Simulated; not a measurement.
Runs of the program on IrO2. The structure is cubic, space group Pa-3 (No. 205). The conventional cell has a = 4.903 Å, b = 4.903 Å, c = 4.903 Å, α = 90.00°, β = 90.00°, γ = 90.00°. Ir (site symmetry -3) is surrounded by 6 O at 2.01 Å. O (site symmetry 3) has 3 Ir at 2.01 Å as nearest neighbours. Measurements of this composition are mostly on another form, of space group No. 136.

```csv
task,level,U,cell,k mesh,hubbard projectors,double counting,target pressure (GPa),gap on the mesh (eV),pressure (GPa),relaxed volume (Å³/atom),largest force (eV/Å)
relaxation of cell and atoms,PBEsol+D4,-,relaxed,6 × 6 × 6,-,-,-,none,0.0,9.49,-
single point,PBEsol+U,Ir d U = 4 eV,as given,5 × 5 × 5,ortho-atomic (the default),fll (the default),-,none,-5.8,-,(b)
single point,PBEsol,-,as given,5 × 5 × 5,-,-,-,none,-8.0,-,0.07
single point,PBEsol+U,Ir d U = 6 eV,as given,5 × 5 × 5,ortho-atomic (the default),fll (the default),-,none,-3.5,-,0.19
relaxation of cell and atoms,LDA,-,relaxed to 2 GPa,5 × 5 × 5,-,-,2,none,2.0,-,-
relaxation of cell and atoms,LDA,-,relaxed,5 × 5 × 5,-,-,-,none,0.0,9.37,-
single point,PBEsol+U,Ir d U = 5 eV,as given,5 × 5 × 5,ortho-atomic (the default),fll (the default),-,none,-4.8,-,0.13
single point,PBEsol+U,Ir d U = 3 eV,as given,5 × 5 × 5,ortho-atomic (the default),fll (the default),-,none,-6.6,-,0.03
single point,PBEsol+U,Ir d U = 2 eV,as given,5 × 5 × 5,ortho-atomic (the default),fll (the default),-,none,-7.3,-,0.01
single point,PBEsol+U,Ir d U = 8 eV,as given,5 × 5 × 5,ortho-atomic (the default),fll (the default),-,none,(a),-,0.33
```

Alike in all rows: potentials or basis built-in PAW; no spin polarisation; cutoff (eV) 420; smearing fermi-dirac 0.05 eV.

Task: Fill in the values left out.

Result: (a) -0.4; (b) 0.08.

Caveats: the PAW data sets come from PBE, with cores solved anew for the run's functional, which leaves a small shift of forces and pressure; U without spin polarisation on a metal has little footing (some runs); the plane-wave basis is chosen anew once the cell has moved, so the energies of steps on either side of that aren't comparable (some runs); pairwise dispersion overbinds metals, which lowers pressure and volume (some runs).

A k mesh can miss the band edges, and the runs leave out spin-orbit coupling on Ir.

A gap of «none» marks a metal or a gap under the smearing width.

Runs at the PBE level aren't shown here.

Wall time of the runs with 12 atoms in the input: PBEsol single point, 1.9 s; PBEsol+U single point (6 runs), 2.9 to 3.5 s each; LDA cell relaxation (2 runs), 6.6 to 12 s each; PBEsol+D4 cell relaxation, 25 s. They ran on 4 threads of various Arm Neoverse and Intel Xeon processors. Launch command: `dft run input.yaml --threads 4 --pin off --max-ram 11264MiB --backend cpu --events-out ev --progress --plain --runs-dir out`. This isn't a like-for-like benchmark. The hosts were shared, and the program was a development build.
